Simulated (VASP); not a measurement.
Sr3SnO:

```
Sn Sr O
1.0
     5.12000    0.00000    0.00000
     0.00000    5.12000    0.00000
     0.00000    0.00000    5.12000
Sn Sr O
1 3 1
Direct
  0.00000 0.00000 0.00000
  0.50000 0.50000 0.00000
  0.50000 0.00000 0.50000
  0.00000 0.50000 0.50000
  0.50000 0.50000 0.50000
```

- Program: VASP 6.6.1
- Task: relaxation of cell and atoms
- Functional: vdW-DF
- Potentials or basis: VASP PAW PBE potentials, release 64 (Sn_d, Sr_sv, O)
- Cutoff: 600 eV
- k mesh: 5 × 5 × 5
- Occupations: fermi-dirac, width 0.05 eV
- Spin: no spin polarisation

At the start: pressure 3.1 GPa; volume 26.84 Å³/atom.

How do energy, volume and symmetry change on relaxing?

Over 3 steps the energy falls by 15.7 meV/atom and the volume is 28.58 Å³/atom (+6.5 %); space group Pm-3m (No. 221, to 0.05 Å).

The path:
| step | energy change (eV) | largest force (eV/Å) | pressure (GPa) | volume (Å³) |
| --- | --- | --- | --- | --- |
| 1 | 0.0000 | 0.0000 | 3.06 | 134.22 |
| 2 | -0.0765 | 0.0000 | -0.44 | 144.42 |
| 3 | -0.0786 | 0.0000 | 0.01 | 142.89 |

Final structure:
```xyz
5
Lattice="5.2280 0.0000 0.0000 0.0000 5.2280 0.0000 0.0000 0.0000 5.2280" Properties=species:S:1:pos:R:3 pbc="T T T"
Sn    0.0000    0.0000    0.0000
Sr    2.6140    2.6140    0.0000
Sr    2.6140    0.0000    2.6140
Sr    0.0000    2.6140    2.6140
O     2.6140    2.6140    2.6140
```

Caveat: the PAW data sets were made with another functional, which shifts forces and pressure a little.

The vdW-DF cell relaxation behind this (5 atoms in its input) took 7.2 min (wall time) on one MPI rank of Intel Xeon Platinum 8488C (Sapphire Rapids). Launch command: `mpirun -np 1 vasp_std > vasp.out`. The host was shared with other jobs, which can slow a run.
